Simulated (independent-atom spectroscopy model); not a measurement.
# ZnCr₂Se₄: microprobe k-ratios

Material: ZnCr₂Se₄, density 5.665 g/cm³ (from a cell in the Crystallography Open Database). Simulated microprobe data: single-scattering Monte Carlo (8000 tracks, Dirac elastic cross sections, Joy-Luo stopping), k-ratios against notional pure-element standards, absorption on the way out, no fluorescence or Coster-Kronig feeding. H to Be give no line.

Beam 20 keV at normal incidence, take-off angle 40°.

| line | mass share (%) | k-ratio | k / mass fraction | escaping fraction | mean depth (nm) |
| --- | --- | --- | --- | --- | --- |
| Zn Kα | 13.5 | 0.137 | 1.02 | 0.97 | 370 |
| Cr Kα | 21.4 | 0.218 | 1.02 | 0.93 | 440 |
| Se Lα | 65.1 | 0.429 | 0.66 | 0.44 | 530 |

Run: 0.96 s of CPU time on 1 thread of Intel(R) Xeon(R) Processor @ 2.60GHz (shared host), peak memory 0.87 GiB. The time includes the standards where they had not yet been cached.
